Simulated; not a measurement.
## CaC₂: how the free axis answers a strain

CaC₂, Immm, a = 3.778 Å, b = 4.871 Å, c = 5.330 Å. The structure is a Materials Project entry; whether it is the stable form wasn't checked. The program: r2SCAN, PAW, 500 eV, Γ-centred 6×6×4 mesh on 6 atoms, Gaussian smearing 0.02 eV; no spin polarisation. Series: uniaxial strain along a, with b, c and atoms relaxed; x is the strain in per cent. y is the change of c in per cent of 5.330 Å.

| x (%) | y (%) |
| --- | --- |
| -4.5 | 0.24 |
| -3.0 | ? |
| -1.5 | 0.10 |
| 0.0 | 0.00 |
| 1.5 | -0.11 |
| 3.0 | -0.24 |

**Question.** Fit y = c1 x + c2 x² to the other rows, say what c1 measures, and predict the missing y.

**Answer.** Least squares on the rows shown. y = −0.06938 x − 0.003535 x². So −c1 = 0.069 is Poisson's ratio for this pair of axes. Along b the same runs (not shown) give 0.33. At x = -3.0 the fit asked for gives 0.18 %. The run gave 0.17 %, so the fit is 0.01 % too high, a small miss on the scale of the series.

Cost: 12 of the runs behind this (inputs of 6 atoms) needed 13 s to 2.4 min of wall time each (median 78 s), on one thread (processor not recorded). The program was a development build.
